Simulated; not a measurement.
## A point defect in Bi2Te3

These are results of DFT PBE, scalar-relativistic, plane waves, PAW, not measurements. Run with 420 eV cutoff, 2×2×2 k-mesh, Gaussian smearing of 0.01 eV, collinear spin.

Host crystal, relaxed:

```xyz
5
Lattice="2.2233 1.2836 10.7187 -2.2233 1.2836 10.7187 0.0000 -2.5673 10.7187" Properties=species:S:1:pos:R:3 pbc="T T T"
Bi    0.0000    0.0000   19.3827
Bi    0.0000    0.0000   12.7733
Te    0.0000    0.0000   25.2108
Te    0.0000    0.0000    0.0000
Te    0.0000    0.0000    6.9452
```

Supercell of 35 atoms, rows in host cell vectors: -1 3 -2; 2 1 -3; 0 1 -2. Atoms relax at the host's cell, keeping the symmetry that the supercell leaves at the site. The cell is small, so energies carry finite-size errors of tenths of an eV. The host's Kohn–Sham gap is 0.54 eV. Atoms are taken from and returned to the elements' standard states.

Spin-orbit coupling is left out, which matters for the bands and energies of heavy elements. The starting moments were lost, and the run ended without a moment.

The defect is a foreign atom on a Te site at (0.784, 0.784, 0.784) of the host cell.

```json
{"charge": "0", "E_f at the valence band top (eV)": "0.20", "moment (μB)": "0.00", "largest move (Å)": "0.20", "atoms near the site": "3 Bi at 3.29 Å"}
```

Q: Which element is it? Judge by the nearest distance in charge 0 and covalent radii.
A. As
B. Se
C. S
D. Co
E. I

A: E. The nearest neighbour is Bi at 3.29 Å, and the summed covalent radii with Bi are 2.67 Å for As, 2.74 Å for Co, 2.87 Å for I, 2.53 Å for S, 2.68 Å for Se, so I fits best. Bonds can miss such sums by a tenth of an ångström or more.

Time and hardware: 5 of the runs behind this (inputs of 2 to 35 atoms) needed 10 s to 9.5 min of wall time each (median 20 s), on 1 to 4 threads of Intel Xeon 6975P-C (Granite Rapids) or Intel Xeon at 2.7 GHz (where recorded). Among them: PBE single point, 20 s on 4 threads; PBE relaxation, 9.5 min on 4 threads. Each time covers all that its run computed. Some machines were shared with other jobs. The program was a development build.
